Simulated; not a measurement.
**One structure, 3 elements: NiAu, PdAu, PtAu**

Plane-wave DFT with scalar-relativistic PAW potentials, cutoff 420 eV, Γ-centred meshes chosen by cell and gap, Gaussian smearing with energies taken to zero width. Every cell was relaxed (cell and atoms) in a run of its own, within the symmetry of its start. Functional: PBEsol.

All members share space group R-3m and the same sites; only the element on one set of sites changes (Ni, Pd, Pt). Members needn't be the stable form of their composition. Energies over the elements, where given, are against the elements' standard states in the same functional (H₂, N₂, O₂ and halogens uncorrected, Hg as a solid). The first member:

Space group R-3m:H (No. 166). a = 2.763 Å, b = 2.763 Å, c = 12.641 Å, α = 90.00°, β = 90.00°, γ = 120.00°
| atom | site | symmetry | x | y | z |
| --- | --- | --- | --- | --- | --- |
| Ni | 3b | -3m | 0.6667 | 0.3333 | 0.8333 |
| Au | 3a | -3m | 0.0000 | 0.0000 | 0.0000 |

```csv
compound,V (Å³/atom),a (Å),c (Å),energy over elements (eV/atom)
NiAu,13.93,2.763,12.641,0.185
PtAu,15.94,2.809,13.998,0.031
```

Task: Predict the member with Pd.

Result: V (Å³/atom) 15.74, a (Å) 2.822, c (Å) 13.698, energy over elements (eV/atom) -0.060. Interpolating linearly in period between Ni and Pt would give 14.93 Å³/atom (5.2 % too small), with 0.108 eV/atom over the elements. Over the whole series the volume grows at each step down the group; all are metallic on the mesh; binding against the elements is strongest for Pd. Pt is hardly larger than Pd here (15.94 against 15.74 Å³/atom), as one expects from the lanthanide contraction and relativistic shrinking of 6s.

Spin-orbit coupling is left out, which matters for the bands of heavy elements. Spin polarisation was left out, and a magnetic state may lie lower.

Cost: 7 timed runs behind this needed 0.79 s to 3.7 min of wall time each (median 17 s), on 1 to 4 threads of Intel Xeon Platinum 8259CL (Skylake/Cascade Lake), where recorded. Some hosts were shared with other jobs. The program was a development build.
